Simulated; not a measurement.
HgS:

```
CELL_PARAMETERS angstrom
0.00000 2.92585 2.92585
2.92585 0.00000 2.92585
2.92585 2.92585 0.00000
ATOMIC_POSITIONS crystal
Hg 0.00000 0.00000 0.00000
S 0.75000 0.75000 0.75000
```

Measurements of this composition are mostly on another form, of space group No. 152.

| Property | Result |
| --- | --- |
| Program | unnamed code |
| Task | relaxation of cell and atoms |
| Functional | BLYP |
| Potentials or basis | all-electron LAPW, scalar-relativistic |
| Basis error allowed | 0.001 eV/atom |
| k mesh | 8 × 8 × 8 |
| Occupations | fermi-dirac, width 0.05 eV |
| Spin | no spin polarisation |

At the start: volume 25.05 Å³/atom.

Where does the relaxation end?

Over 5 steps the energy falls by 87.9 meV/atom and the volume is 28.91 Å³/atom (+15.4 %); space group F-43m (No. 216, to 0.05 Å).

Step by step:
| step | energy change (eV) | largest force (eV/Å) | volume (Å³) |
| --- | --- | --- | --- |
| 1 | 0.0000 | 0.0000 | 50.09 |
| 2 | -0.1753 | 0.0000 | 57.37 |
| 3 | -0.1757 | 0.0000 | 57.72 |
| 4 | -0.1757 | 0.0000 | 57.83 |
| 5 | -0.1757 | 0.0000 | 57.83 |

Final structure:
```
Hg S
1.0
     0.00000    3.06926    3.06926
     3.06926    0.00000    3.06926
     3.06926    3.06926    0.00000
Hg S
1 1
Cartesian
  0.0000 0.0000 0.0000
  4.6039 4.6039 4.6039
```

Caveat: the volume moved by over 15 %; the volume moved by +15 % from the deposited cell, more than functionals usually miss.

Time and hardware: the BLYP cell relaxation behind this (2 atoms in its input) needed 50 s on one thread of Arm Neoverse V1, with a peak memory of 0.31 GiB. Command: `dft run input.yaml --threads 1 --pin off --max-ram 3072MiB --backend cpu --events-out ev --progress --plain --runs-dir out`. The host was shared, and the program was a development build.
